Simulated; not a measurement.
Geometry optimisation: input, command and trajectory.

```yaml
crystal:
  lattice:
    - [3.8676454501, 0.0, 0.0]
    - [-1.933822725, 3.3494792126, 0.0]
    - [0.0, 0.0, 37.8950314348]
  atoms:
    - { symbol: Si, position: [0.0, 0.0, 0.03125] }
    - { symbol: Si, position: [0.3333333333, 0.6666666667, 0.0520833333] }
    - { symbol: Si, position: [0.6666666667, 0.3333333333, 0.1354166667] }
    - { symbol: Si, position: [0.3333333333, 0.6666666667, 0.1145833333] }
    - { symbol: Si, position: [0.6666666667, 0.3333333333, 0.1979166667] }
    - { symbol: Si, position: [0.0, 0.0, 0.28125] }
    - { symbol: Si, position: [0.3333333333, 0.6666666667, 0.3020833333] }
    - { symbol: Si, position: [0.6666666667, 0.3333333333, 0.3854166667] }
    - { symbol: Si, position: [0.3333333333, 0.6666666667, 0.3645833333] }
    - { symbol: Si, position: [0.0, 0.0, 0.21875] }
    - { symbol: Si, position: [0.6666666667, 0.3333333333, 0.4479166667] }
    - { symbol: Si, position: [0.0, 0.0, 0.46875] }
    - { symbol: Si, position: [0.0, 0.0, 0.96875] }
    - { symbol: Si, position: [0.3333333333, 0.6666666667, 0.9479166667] }
    - { symbol: Si, position: [0.6666666667, 0.3333333333, 0.8645833333] }
    - { symbol: Si, position: [0.3333333333, 0.6666666667, 0.8854166667] }
    - { symbol: Si, position: [0.6666666667, 0.3333333333, 0.8020833333] }
    - { symbol: Si, position: [0.0, 0.0, 0.71875] }
    - { symbol: Si, position: [0.3333333333, 0.6666666667, 0.6979166667] }
    - { symbol: Si, position: [0.6666666667, 0.3333333333, 0.6145833333] }
    - { symbol: Si, position: [0.3333333333, 0.6666666667, 0.6354166667] }
    - { symbol: Si, position: [0.0, 0.0, 0.78125] }
    - { symbol: Si, position: [0.6666666667, 0.3333333333, 0.5520833333] }
    - { symbol: Si, position: [0.0, 0.0, 0.53125] }
basis:
  ecutwfc: 420
kpoints:
  mp_grid: { grid: [12, 12, 1] }
hamiltonian:
  xc: pbe
scf:
  occupations: { method: gaussian, width: 0.05 }
output:
  forces: true
  stress: true
  eigenvalues: true
  populations: true
relax:
  adjacent_minimum: "off"
  f_tol: 0.02
  max_steps: 60
  cell: { fix: [a, b, alpha, beta, gamma], stress_tol: 0.1 }
```

```bash
dft run input.yaml --threads 2 --pin off --max-ram 5120MiB --backend cpu --events-out ev --progress --plain --runs-dir out
```

Theory: DFT PBE, scalar-relativistic, plane waves, PAW.

Of 4 frames 4 are shown, positions in Å and forces in eV/Å; the SCF threshold varies from step to step. Steps run on the plane waves of an earlier cell, with a Pulay correction in the pressure. The basis is chosen afresh for the last frame, the zero of the energies, and can be on the way; energy and pressure step there, also at an unchanged geometry.

```xyz
24
Lattice="3.8676 0.0000 0.0000 -1.9338 3.3495 0.0000 0.0000 0.0000 37.8950" Properties=species:S:1:pos:R:3:forces:R:3 pbc="T T T" step=1 free_energy_over_end_meV_per_atom=0.12 pressure_GPa=-0.02
Si    0.0000    0.0000    1.1842    0.0000    0.0000    0.1240
Si    0.0000    2.2330    1.9737    0.0000    0.0000    0.0470
Si    1.9338    1.1165    5.1316    0.0000    0.0000   -0.0060
Si    0.0000    2.2330    4.3421    0.0000    0.0000   -0.0100
Si    1.9338    1.1165    7.5001    0.0000    0.0000   -0.0010
Si    0.0000    0.0000   10.6580    0.0000    0.0000    0.0010
Si    0.0000    2.2330   11.4475    0.0000    0.0000    0.0010
Si    1.9338    1.1165   14.6054    0.0000    0.0000    0.0100
Si    0.0000    2.2330   13.8159    0.0000    0.0000    0.0060
Si    0.0000    0.0000    8.2895    0.0000    0.0000   -0.0010
Si    1.9338    1.1165   16.9738    0.0000    0.0000   -0.0470
Si    0.0000    0.0000   17.7633    0.0000    0.0000   -0.1240
Si    0.0000    0.0000   36.7108    0.0000    0.0000   -0.1240
Si    0.0000    2.2330   35.9213    0.0000    0.0000   -0.0470
Si    1.9338    1.1165   32.7634    0.0000    0.0000    0.0060
Si    0.0000    2.2330   33.5529    0.0000    0.0000    0.0100
Si    1.9338    1.1165   30.3950    0.0000    0.0000    0.0010
Si    0.0000    0.0000   27.2371    0.0000    0.0000   -0.0010
Si    0.0000    2.2330   26.4476    0.0000    0.0000   -0.0010
Si    1.9338    1.1165   23.2897    0.0000    0.0000   -0.0100
Si    0.0000    2.2330   24.0791    0.0000    0.0000   -0.0060
Si    0.0000    0.0000   29.6055    0.0000    0.0000    0.0010
Si    1.9338    1.1165   20.9212    0.0000    0.0000    0.0470
Si    0.0000    0.0000   20.1317    0.0000    0.0000    0.1240
24
Lattice="3.8676 0.0000 0.0000 -1.9338 3.3495 0.0000 0.0000 0.0000 37.9306" Properties=species:S:1:pos:R:3:forces:R:3 pbc="T T T" step=2 free_energy_over_end_meV_per_atom=0.01 pressure_GPa=-0.10
Si    0.0000    0.0000    1.1916    0.0000    0.0000    0.0400
Si    0.0000    2.2330    1.9858    0.0000    0.0000   -0.0150
Si    1.9338    1.1165    5.1407    0.0000    0.0000    0.0020
Si    0.0000    2.2330    4.3525    0.0000    0.0000   -0.0080
Si    1.9338    1.1165    7.5090    0.0000    0.0000    0.0010
Si    0.0000    0.0000   10.6669    0.0000    0.0000    0.0000
Si    0.0000    2.2330   11.4563    0.0000    0.0000   -0.0010
Si    1.9338    1.1165   14.6128    0.0000    0.0000    0.0080
Si    0.0000    2.2330   13.8247    0.0000    0.0000   -0.0020
Si    0.0000    0.0000    8.2984    0.0000    0.0000    0.0000
Si    1.9338    1.1165   16.9795    0.0000    0.0000    0.0150
Si    0.0000    0.0000   17.7737    0.0000    0.0000   -0.0400
Si    0.0000    0.0000   36.7390    0.0000    0.0000   -0.0400
Si    0.0000    2.2330   35.9448    0.0000    0.0000    0.0150
Si    1.9338    1.1165   32.7900    0.0000    0.0000   -0.0020
Si    0.0000    2.2330   33.5782    0.0000    0.0000    0.0080
Si    1.9338    1.1165   30.4216    0.0000    0.0000   -0.0010
Si    0.0000    0.0000   27.2637    0.0000    0.0000    0.0000
Si    0.0000    2.2330   26.4743    0.0000    0.0000    0.0010
Si    1.9338    1.1165   23.3178    0.0000    0.0000   -0.0080
Si    0.0000    2.2330   24.1060    0.0000    0.0000    0.0020
Si    0.0000    0.0000   29.6322    0.0000    0.0000    0.0000
Si    1.9338    1.1165   20.9511    0.0000    0.0000   -0.0150
Si    0.0000    0.0000   20.1569    0.0000    0.0000    0.0400
24
Lattice="3.8676 0.0000 0.0000 -1.9338 3.3495 0.0000 0.0000 0.0000 37.9278" Properties=species:S:1:pos:R:3:forces:R:3 pbc="T T T" step=3 free_energy_over_end_meV_per_atom=0.00 pressure_GPa=-0.10
Si    0.0000    0.0000    1.1930    0.0000    0.0000    0.0050
Si    0.0000    2.2330    1.9847    0.0000    0.0000   -0.0030
Si    1.9338    1.1165    5.1396    0.0000    0.0000    0.0010
Si    0.0000    2.2330    4.3510    0.0000    0.0000    0.0010
Si    1.9338    1.1165    7.5081    0.0000    0.0000    0.0000
Si    0.0000    0.0000   10.6662    0.0000    0.0000    0.0000
Si    0.0000    2.2330   11.4558    0.0000    0.0000    0.0000
Si    1.9338    1.1165   14.6129    0.0000    0.0000   -0.0010
Si    0.0000    2.2330   13.8243    0.0000    0.0000   -0.0010
Si    0.0000    0.0000    8.2977    0.0000    0.0000    0.0000
Si    1.9338    1.1165   16.9792    0.0000    0.0000    0.0030
Si    0.0000    0.0000   17.7709    0.0000    0.0000   -0.0050
Si    0.0000    0.0000   36.7348    0.0000    0.0000   -0.0050
Si    0.0000    2.2330   35.9431    0.0000    0.0000    0.0030
Si    1.9338    1.1165   32.7882    0.0000    0.0000   -0.0010
Si    0.0000    2.2330   33.5769    0.0000    0.0000   -0.0010
Si    1.9338    1.1165   30.4197    0.0000    0.0000    0.0000
Si    0.0000    0.0000   27.2616    0.0000    0.0000    0.0000
Si    0.0000    2.2330   26.4720    0.0000    0.0000    0.0000
Si    1.9338    1.1165   23.3149    0.0000    0.0000    0.0010
Si    0.0000    2.2330   24.1035    0.0000    0.0000    0.0010
Si    0.0000    0.0000   29.6301    0.0000    0.0000    0.0000
Si    1.9338    1.1165   20.9486    0.0000    0.0000   -0.0030
Si    0.0000    0.0000   20.1569    0.0000    0.0000    0.0050
24
Lattice="3.8676 0.0000 0.0000 -1.9338 3.3495 0.0000 0.0000 0.0000 37.9278" Properties=species:S:1:pos:R:3:forces:R:3 pbc="T T T" step=4 free_energy_over_end_meV_per_atom=0.00 pressure_GPa=-0.10
Si    0.0000    0.0000    1.1930    0.0000    0.0000    0.0050
Si    0.0000    2.2330    1.9847    0.0000    0.0000   -0.0030
Si    1.9338    1.1165    5.1396    0.0000    0.0000    0.0010
Si    0.0000    2.2330    4.3510    0.0000    0.0000    0.0010
Si    1.9338    1.1165    7.5081    0.0000    0.0000    0.0000
Si    0.0000    0.0000   10.6662    0.0000    0.0000    0.0000
Si    0.0000    2.2330   11.4558    0.0000    0.0000    0.0000
Si    1.9338    1.1165   14.6129    0.0000    0.0000   -0.0010
Si    0.0000    2.2330   13.8243    0.0000    0.0000   -0.0010
Si    0.0000    0.0000    8.2977    0.0000    0.0000    0.0000
Si    1.9338    1.1165   16.9792    0.0000    0.0000    0.0030
Si    0.0000    0.0000   17.7709    0.0000    0.0000   -0.0050
Si    0.0000    0.0000   36.7348    0.0000    0.0000   -0.0050
Si    0.0000    2.2330   35.9431    0.0000    0.0000    0.0030
Si    1.9338    1.1165   32.7882    0.0000    0.0000   -0.0010
Si    0.0000    2.2330   33.5769    0.0000    0.0000   -0.0010
Si    1.9338    1.1165   30.4197    0.0000    0.0000    0.0000
Si    0.0000    0.0000   27.2616    0.0000    0.0000    0.0000
Si    0.0000    2.2330   26.4720    0.0000    0.0000    0.0000
Si    1.9338    1.1165   23.3149    0.0000    0.0000    0.0010
Si    0.0000    2.2330   24.1035    0.0000    0.0000    0.0010
Si    0.0000    0.0000   29.6301    0.0000    0.0000    0.0000
Si    1.9338    1.1165   20.9486    0.0000    0.0000   -0.0030
Si    0.0000    0.0000   20.1569    0.0000    0.0000    0.0050
```

It took 100 s on 2 threads of Arm Neoverse V2 (shared host), peak memory 1.1 GiB.